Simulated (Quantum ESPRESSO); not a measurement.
## Cu3N in Quantum ESPRESSO: the effect of exact exchange

Crystal: Cu3N.

```xyz
4
Lattice="3.8070 0.0000 0.0000 0.0000 3.8070 0.0000 0.0000 0.0000 3.8070" Properties=species:S:1:pos:R:3 pbc="T T T"
Cu    0.0000    0.0000    1.9035
Cu    0.0000    1.9035    0.0000
Cu    1.9035    0.0000    0.0000
N     0.0000    0.0000    0.0000
```

Alike in all runs:

| Item | Value |
| --- | --- |
| Program | Quantum ESPRESSO 7.5 |
| Task | single point |
| Functional | r2SCAN-X |
| Potentials or basis | SG15 PBE 1.2 |
| Cutoff | 1197 eV |
| Density cutoff | 4789 eV |
| k mesh | 2 × 2 × 2 |
| Occupations | fermi-dirac, width 0.05 eV |
| Spin | no spin polarisation |

| exact exchange | gap on the mesh (eV) |
| --- | --- |
| 0.05 | 0.49 |
| 0.1 | 0.83 |
| 0.15 | 1.18 |
| 0.25 | ? |
| 0.35 | 2.62 |
| 0.5 | 3.74 |

**Question.** What does the run with exact exchange 0.25 give?

**Answer.** gap on the mesh 1.89 eV.

Worked out: A straight line through the other rows of the gap on the mesh, of slope 7.23 eV per unit of exact exchange, gives 1.92 eV, against the run's 1.89.

Caveats: all runs use coarse meshes; the mesh is coarse for exact exchange, which widens gaps.

A k mesh can miss the band edges.

Runs at the PBE level aren't shown here.

Timing: 6 timed runs behind this (r2SCAN-X single point; inputs of 4 atoms) took 6 to 9.9 min of wall time each (median 7.2 min), on 2 MPI ranks of Arm Neoverse V1. Launch command: `OMP_NUM_THREADS=1 mpirun -n 2 pw.x -in pw.in > pw.out`. The hosts were shared with other jobs.
